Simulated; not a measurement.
CS2: course of a relaxation

These are results of DFT PBE, scalar-relativistic, plane waves, PAW, not measurements. Settings: 420 eV cutoff, 8×8×8 k-mesh, Gaussian smearing of 0.02 eV, no spin polarisation.

What was changed in GeSe2: Ge → C, Se → S on all its sites, cell and atoms relaxed.

Command:

```bash
dft run input.yaml --threads 1 --pin off --max-ram 2560MiB --backend cpu --events-out ev --progress --plain --runs-dir out
```

Input:

```yaml
crystal:
  lattice:
    - [-2.5300680451, 2.5300680451, 3.7296427212]
    - [2.5300680451, -2.5300680451, 3.7296427212]
    - [2.5300680451, 2.5300680451, -3.7296427212]
  atoms:
    - { symbol: C, position: [0.75, 0.25, 0.5] }
    - { symbol: C, position: [0.0, 0.0, 0.0] }
    - { symbol: S, position: [0.679311732, 0.625, 0.554311732] }
    - { symbol: S, position: [0.375, 0.929311732, 0.054311732] }
    - { symbol: S, position: [0.875, 0.320688268, 0.945688268] }
    - { symbol: S, position: [0.070688268, 0.125, 0.445688268] }
basis:
  ecutwfc: 420
kpoints:
  mp_grid: { grid: [8, 8, 8] }
hamiltonian:
  xc: pbe
scf:
  occupations: { method: gaussian, width: 0.02 }
output:
  forces: true
  stress: true
  eigenvalues: true
relax:
  adjacent_minimum: "off"
  f_tol: 0.01
  max_steps: 60
  cell: { stress_tol: 0.1 }
```

F is the free energy. Steps run on the plane waves of an earlier cell, but the last one, and at times one on the way, on a freshly chosen basis, so a repeated geometry can differ a little in energy.

Steps:

| step | F − F(1) (eV) | largest force component (eV/Å) | V (Å³/atom) | P (GPa) |
| --- | --- | --- | --- | --- |
| 1 | 0.0000 | 0.013 | 15.916 | 0.03 |
| 2 | -0.0009 | 0.005 | 15.983 | -0.07 |
| 3 | -0.0011 | 0.012 | 15.958 | -0.01 |
| 4 | -0.0011 | 0.002 | 15.970 | -0.02 |
| 5 | -0.0014 | 0.002 | 15.970 | -0.01 |

Relaxed structure:

```yaml
crystal:
  lattice:
    - [-2.54306, 2.54306, 3.70410]
    - [2.54306, -2.54306, 3.70410]
    - [2.54306, 2.54306, -3.70410]
  atoms:
    - { symbol: C, position: [0.75000, 0.25000, 0.50000] }
    - { symbol: C, position: [0.00000, 0.00000, 0.00000] }
    - { symbol: S, position: [0.68087, 0.62500, 0.55587] }
    - { symbol: S, position: [0.37500, 0.93087, 0.05587] }
    - { symbol: S, position: [0.87500, 0.31913, 0.94413] }
    - { symbol: S, position: [0.06913, 0.12500, 0.44413] }
```

The structure is tetragonal, space group I-42d (No. 122). The conventional cell has a = 5.086 Å, b = 5.086 Å, c = 7.408 Å, α = 90.00°, β = 90.00°, γ = 90.00°. C (site symmetry -4) is surrounded by 4 S at 1.86 Å. Around S (site symmetry 2) lie 2 C at 1.86 Å.

The run converged. It took 62 s on 1 thread of Arm Neoverse V1, on a shared host, peak memory 0.39 GiB.